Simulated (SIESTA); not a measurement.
CrN: single point with PBEsol

Crystal: CrN.

```
Cr N
1.0
     2.67179    0.00000    0.00000
    -1.33589    2.31383    0.00000
     0.00000    0.00000    2.57894
Cr N
1 1
Direct
  0.66667 0.33333 0.50000
  0.33333 0.66667 0.00000
```

The cell comes from a database or a generator and needn't be the stable form of this composition.

```yaml
Program: SIESTA 5.4.2
Task: single point
Functional: PBEsol
Potentials_or_basis: PseudoDojo 0.4 standard (PBEsol files)
Basis: DZP (energy shift 0.003 Ry; two zetas on semicore shells)
Grid_cutoff: 800 Ry
Energy_shift: 0.003 Ry
k_mesh: 11 × 11 × 10
Occupations: fermi-dirac, width 0.05 eV
Spin: collinear spin, fm_larger start
Starting_moments: "[4.5, 0.0] μB"
```

The pressure is -3.9 GPa. The band gap on the k mesh is none (metal or under the smearing width) and the net moment is 0.00 μB per cell.

Stress tensor (GPa, compression positive):
```
-5.39  0.00  0.00
 0.00 -5.39  0.00
 0.00  0.00 -0.99
```

It took 3.8 min on 1 thread of Intel(R) Xeon(R) 6975P-C (Granite Rapids) (shared host), peak memory 0.33 GiB.

Caveat: the starting moments collapsed, and a magnetic state may lie lower; the basis of atomic orbitals isn't converged, which shifts pressures, moduli and gaps. With open d or f shells a metallic result of PBEsol can be an artefact of self-interaction; +U or a hybrid may open a gap.
